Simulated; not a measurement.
# LaAgSb2: further runs on the relaxed cell

An exercise on one series of results from a longer session: the logs are not shown, and one member is left open.

Program: an electronic-structure code. Level of theory: DFT PBE, scalar-relativistic, plane waves, PAW. These are calculated values, not measurements.

### Starting point

Symmetry: P4/nmm, No. 129, tetragonal system. The conventional cell has a = 4.434 Å, b = 4.434 Å, c = 10.963 Å, α = 90.00°, β = 90.00°, γ = 90.00°. La (site symmetry 4mm) has 8 Sb at 3.28 to 3.44 Å and 4 Ag at 3.61 Å as nearest neighbours. Ag (site symmetry -4m2) has 4 Sb at 2.90 Å and 4 Ag at 3.14 Å as nearest neighbours. Sb (site symmetry 4mm) has 4 Ag at 2.90 Å and 4 La at 3.28 Å as nearest neighbours. Around Sb (site symmetry -4m2) lie 4 Sb at 3.14 Å and 4 La at 3.44 Å.

Coordinates:

```xyz
8
Lattice="4.4337 0.0000 0.0000 0.0000 4.4337 0.0000 0.0000 0.0000 10.9628" Properties=species:S:1:pos:R:3 pbc="T T T"
La    0.0000    2.2168    2.8501
La    2.2168    0.0000    8.1127
Ag    0.0000    0.0000    0.0000
Ag    2.2168    2.2168    0.0000
Sb    0.0000    2.2168    9.0933
Sb    2.2168    0.0000    1.8695
Sb    0.0000    0.0000    5.4814
Sb    2.2168    2.2168    5.4814
```

It goes back to an entry of the Materials Project.

This cell was relaxed beforehand with the same method: volume 26.94 Å³/atom, gap on the mesh none (metal).

Set-up of the first run:

Contents of input.yaml:

```yaml
crystal:
  lattice:
    - [4.3888857251, 0.0, 0.0]
    - [0.0, 4.3888857251, 0.0]
    - [0.0, 0.0, 10.8520572377]
  atoms:
    - { symbol: La, position: [0.0, 0.5, 0.2599830425] }
    - { symbol: La, position: [0.5, 0.0, 0.7400169575] }
    - { symbol: Ag, position: [0.0, 0.0, 0.0] }
    - { symbol: Ag, position: [0.5, 0.5, 0.0] }
    - { symbol: Sb, position: [0.0, 0.5, 0.8294732257] }
    - { symbol: Sb, position: [0.5, 0.0, 0.1705267743] }
    - { symbol: Sb, position: [0.0, 0.0, 0.5] }
    - { symbol: Sb, position: [0.5, 0.5, 0.5] }
basis:
  ecutwfc: 420
kpoints:
  mp_grid: { grid: [8, 8, 4] }
hamiltonian:
  xc: pbe
scf:
  occupations: { method: gaussian, width: 0.1 }
output:
  forces: true
  stress: true
  eigenvalues: true
relax:
  adjacent_minimum: "off"
  f_tol: 0.01
  max_steps: 30
  cell: { stress_tol: 0.1, fix: [volume] }
```

The run is started by

```bash
> dft run input.yaml --threads 4 --pin off --max-ram 10240MiB --backend cpu --events-out ev --progress --plain --runs-dir out
```

Among the steps run: Point at V/V0 = 0.97; Point at V/V0 = 1.03; Point at V/V0 = 0.94; The cell scaled to 1.06 of its volume; Point at V/V0 = 0.91; The cell scaled to 1.10 of its volume; Point at V/V0 = 0.88.

One of the session's tables, all rows but one given; the rest of the session is left out.

It belongs to the step «Equation of state». 

| volume (Å³/atom) | energy above the lowest point (meV/atom) | pressure (GPa) |
| --- | --- | --- |
| 23.705 | 91.5 | 10.13 |
| 24.513 | 48.5 | 6.95 |
| 25.321 | 20.3 | 4.24 |
| 26.129 | ? | ? |
| 26.938 | 0.0 | -0.02 |
| 27.746 | 4.4 | -1.69 |
| 28.554 | 16.6 | -3.10 |
| 29.631 | 42.8 | -4.66 |

Estimate the missing values for volume (Å³/atom) = 26.129.

Worked estimate for «energy above the lowest point (meV/atom)». A straight line through the neighbours (25.321, 20.3) and (26.938, 0.0) gives 20.3 + (0.0 − 20.3) × (26.129 − 25.321) / (26.938 − 25.321) = 10.2; a parabola fitted to 4 rows on both sides gives 4.7.

The run gave: energy above the lowest point (meV/atom): 4.8; pressure (GPa): 1.94. In «energy above the lowest point (meV/atom)» the line misses by +5.4 and the parabola by -0.1.

Wall time of the runs with 8 atoms in the input, where recorded: PBE fixed-volume relaxation (7 runs), 53 to 70 s each; PBE cell relaxation, 60 s. They ran on 4 threads of Arm Neoverse V1. This isn't a like-for-like benchmark. The hosts were shared with other jobs. The program was a development build.
